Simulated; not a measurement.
**EuBPd3, one cell by several methods**

```xyz
5
Lattice="4.1960 0.0000 0.0000 0.0000 4.1960 0.0000 0.0000 0.0000 4.1960" Properties=species:S:1:pos:R:3 pbc="T T T"
Eu    0.0000    0.0000    0.0000
B     2.0980    2.0980    2.0980
Pd    0.0000    2.0980    2.0980
Pd    2.0980    0.0000    2.0980
Pd    2.0980    2.0980    0.0000
```

Atom numbers follow the list: Eu1, B2, Pd3, Pd4, Pd5.

Conventional cell: a = 4.196 Å, b = 4.196 Å, c = 4.196 Å, α = 90.00°, β = 90.00°, γ = 90.00°. Eu (atom 1) has 12 Pd at 2.97 Å as nearest neighbours. Around B (atom 2) lie 6 Pd at 2.10 Å. Around Pd (atom 3) lie 2 B at 2.10 Å.

The cell comes from COD entry 1511115, which wasn't checked; take it as a given geometry.

Where the f shell is localised, expect the real compound to differ from this run without U.

Other magnetic orders may lie lower; this is the state that the run reached.

Spin–orbit coupling is left out, though it moves levels of the heavy atoms by tenths of an eV or more.

Methods: DFT, PBE, PAW with the program's default frozen-core files, scalar-relativistic; DFT, PBE, all-electron PAW with datasets made for the crystal, scalar-relativistic; DFT, PBE, all-electron LAPW, scalar-relativistic.

For PAW: a Γ-centred 8×8×8 k mesh, Fermi–Dirac smearing of 0.05 eV, cutoff 420 eV, spin-polarised from start moments Eu1 7 μB. The crystal-made all-electron datasets (AE datasets) take a cutoff of 320 eV at this cell. LAPW targets a basis error of 1 meV/atom. The runs share mesh, smearing and spin set-up. Plane-wave (PAW) pressures include the program's estimate of the Pulay term.

Stress and pressure are positive in compression.

Levels count from the Fermi level.

```json
{"quantity": "pressure (GPa)", "PAW": "19.00", "AE datasets": "19.04", "LAPW": "19.04"}
{"quantity": "moment of the cell (μB)", "PAW": "6.705", "AE datasets": "6.707", "LAPW": "6.707"}
{"quantity": "highest filled spin-up level at M (eV)", "PAW": "-0.041", "AE datasets": "-0.042", "LAPW": "-0.042"}
{"quantity": "lowest empty spin-up level at M (eV)", "PAW": "0.073", "AE datasets": "0.073", "LAPW": "0.073"}
{"quantity": "highest filled spin-up level at X (eV)", "PAW": "-0.174", "AE datasets": "-0.175", "LAPW": "-0.175"}
{"quantity": "lowest empty spin-up level at X (eV)", "PAW": "0.356", "AE datasets": "0.358", "LAPW": "0.358"}
{"quantity": "highest filled spin-up level at R (eV)", "PAW": "-0.269", "AE datasets": "-0.269", "LAPW": "-0.269"}
{"quantity": "lowest empty spin-up level at R (eV)", "PAW": "0.434", "AE datasets": "0.437", "LAPW": "0.437"}
```

Run times: 3 timed runs behind this (inputs of 5 atoms) needed 26 to 90 s of wall time each, on 2 threads (processor not recorded). The program was a development build.
